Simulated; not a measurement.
ZrPbO3: equation of state with PBE

Crystal: ZrPbO3.

```xyz
5
Lattice="4.2089 0.0000 0.0000 0.0000 4.2089 0.0000 0.0000 0.0000 4.2089" Properties=species:S:1:pos:R:3 pbc="T T T"
Pb    2.1045    2.1045    2.1045
Zr    0.0000    0.0000    0.0000
O     0.0000    2.1045    0.0000
O     0.0000    0.0000    2.1045
O     2.1045    0.0000    0.0000
```

The cell is a database's computed one.

```json
{
 "Program": "unnamed code",
 "Task": "equation of state",
 "Functional": "PBE",
 "Potentials or basis": "all-electron LAPW, scalar-relativistic",
 "Basis error allowed": "0.001 eV/atom",
 "k mesh": "6 × 6 × 6",
 "Occupations": "fermi-dirac, width 0.05 eV",
 "Spin": "no spin polarisation"
}
```

```yaml
Equilibrium_volume: 14.67 Å³/atom
Bulk_modulus: 156 GPa
Pressure_derivative_of_the_bulk_modulus: 4.4
```

Energy against volume, from the lowest point:
```csv
volume (Å³/atom),energy (meV/atom)
14.018,15.26
14.316,4.27
14.614,0.00
14.912,1.76
15.211,8.92
15.509,20.91
15.807,37.24
```

All runs of the series together: 79 s on 4 threads of Intel(R) Xeon(R) Platinum 8375C CPU @ 2.90GHz (Ice Lake), on a shared host.

The run has no spin-orbit coupling, so splittings on Pb are missing.
